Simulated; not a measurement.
## YbCuAs$_{2}$, a database entry at a rescaled volume

```
Cu Yb As
1.0
     3.84616    0.00000    0.00000
     0.00000    3.84616    0.00000
     0.00000    0.00000    9.75355
Cu Yb As
2 2 4
Direct
  0.75000 0.25000 0.50000
  0.25000 0.75000 0.50000
  0.25000 0.25000 0.23624
  0.75000 0.75000 0.76376
  0.75000 0.25000 0.00000
  0.25000 0.75000 0.00000
  0.75000 0.75000 0.33484
  0.25000 0.25000 0.66516
```

Method: PBE, no spin polarisation; PAW, plane waves to 420 eV, 6×6×3 Γ-centred mesh, fermi-dirac occupations (width 0.1 eV), atoms fixed.

**At the Fermi level.** It is a metal, with about 5.6 states/eV a cell as the mean within 0.25 eV of the Fermi level, mostly Yb f (40 %) and As p (36 %).
**Contacts.** Cu–As at 2.51 Å: least valence density 0.37 e/Å³ and ELF 0.34 there. Cu–Cu at 2.72 Å: least valence density 0.22 e/Å³ and ELF 0.22 there. As–As at 2.72 Å: least valence density 0.33 e/Å³ and ELF 0.52 there. These are pseudo-fields; inside the PAW spheres they differ from the all-electron ones.
**Stress.** The pressure is 3.3 GPa (compression positive), so with the atoms held at these fractions the cell would first expand. The principal stresses 1.6, 4.2, 4.2 GPa differ, so its shape would change too.
**Charges.** Bader charges in e: Yb +1.40, Cu +0.06, As -0.92 to -0.53. In the mean Yb gives up most and As takes most.
**Forces.** The largest is on As7 (and as large on other atoms): 0.44 eV/Å, components (0.00, 0.00, 0.44). It makes 50° with the line to a nearest neighbour, Cu1 at 2.51 Å.

Origin: a database entry at a rescaled volume. Caveats: no spin polarisation, so a magnetic state may lie lower; f levels without a U or exact exchange are poorly placed.

Cost: 2.2 min on 1 thread of Intel(R) Xeon(R) Platinum 8375C CPU @ 2.90GHz (Ice Lake) (shared host), peak memory 0.82 GiB (start from a saved density). The time holds forces, stress, Bader, DOS, bands, ELF.
